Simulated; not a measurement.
IrAl and the effect of the pressure

The cell as given:

```
Ir Al
1.0
     2.99455    0.00000    0.00000
     0.00000    2.99455    0.00000
     0.00000    0.00000    2.99455
Ir Al
1 1
Direct
  0.50000 0.50000 0.50000
  0.00000 0.00000 0.00000
```

The cell comes from a database or a generator and needn't be the stable form of this composition.

Kept alike: task relaxation of cell and atoms; functional PBEsol; k mesh 9 × 9 × 9; occupations fermi-dirac, width 0.05 eV; no spin polarisation. Program: an electronic-structure code, all-electron LAPW, scalar-relativistic. The mesh is that of the run's cell of 2 atoms. No spin-orbit coupling.

```csv
"pressure, P (GPa)",volume (Å³/atom)
0,13.345
5,13.088
10,12.856
20,12.449
30,12.103
```

The relaxations keep at least the cell's symmetry (Pm-3m). For a metal such a mesh leaves the last digits unconverged. The runs follow the start's structure, whether or not it is the stable one at these pressures. P is the pressure aimed at, which the runs meet within some hundredths to tenths of a GPa.

What does the pressure change here?

The volume falls from 13.345 to 12.103 Å³/atom between 0 and 30 GPa. The volume falls ever more slowly, since the solid stiffens under load. At the pressures aimed at, which the runs meet within some tenths of a GPa, the step from 0 to 5 GPa gives a mean bulk modulus near 257 GPa, the last step 355 GPa.

Cost: 5 timed runs behind this (PBEsol cell relaxation; inputs of 2 atoms) took 26 to 39 s of wall time each (median 33 s), on one thread of Arm Neoverse V1. Launch command: `dft run input.yaml --threads 1 --pin off --max-ram 3072MiB --backend cpu --events-out ev --progress --plain --runs-dir out`. The hosts were shared with other jobs. The program was a development build.
